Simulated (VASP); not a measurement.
**CrB2 under changes of volume**

One of the cells (7.974 Å³/atom); the others are scaled copies at fixed shape and fractional positions:

```xyz
3
Lattice="2.9897 0.0000 0.0000 -1.4948 2.5891 0.0000 0.0000 0.0000 3.0903" Properties=species:S:1:pos:R:3 pbc="T T T"
Cr    0.0000    0.0000    0.0000
B     1.4948    0.8630    1.5452
B     0.0000    1.7261    1.5452
```

* Program: VASP 6.6.1
* Functional: PBE
* Potentials or basis: VASP PAW PBE potentials, release 64 (Cr_pv, B)
* Cutoff: 520 eV
* k mesh: 10 × 10 × 9
* Occupations: fermi-dirac, width 0.05 eV
* Spin: collinear spin, ferromagnetic start
* Starting moments: [3.0, 0.0, 0.0] μB

```csv
volume (Å³/atom),energy over the lowest point (meV/atom),pressure (GPa),moment (μB per cell)
7.348,12.71,12.5,0.95
7.505,3.48,6.3,1.05
7.661,0.00,0.7,1.16
7.974,7.89,-8.6,1.35
8.130,18.43,-12.1,1.50
8.286,?,?,?
```

Task: What does the run at 8.286 Å³/atom give?

Result: Energy over the lowest point 31.48 meV/atom; pressure -15.2 GPa; moment 1.64 μB per cell.

Worked out: A Birch-Murnaghan fit of order 3 (a polynomial in V^(-2/3)) to the other rows has its minimum at 7.69 Å³/atom with B0 = V·E''(V) = 255 GPa and B' = 3.6 at fixed shape and positions, which overstates the stiffness. It gives 32.82 meV/atom at 8.286 Å³/atom, against the run's 31.48, and -dE/dV = -16.6 GPa, against -15.2. A parabola through the other rows of the moment, of slope 0.836 μB per Å³/atom there, extrapolates to 1.62 μB, against the run's 1.64.

Energies are extrapolated to zero smearing.

Caveats: a cell with one magnetic atom can't hold antiferromagnetic order, which such compounds often take.

Cost: 6 timed runs behind this (PBE equation of state; inputs of 3 atoms) took 42 to 54 s of wall time each (median 48 s), on one MPI rank of Intel Xeon Platinum 8488C (Sapphire Rapids). Launch command: `mpirun -np 1 vasp_std > vasp.out`. The hosts were shared with other jobs, which can slow a run.
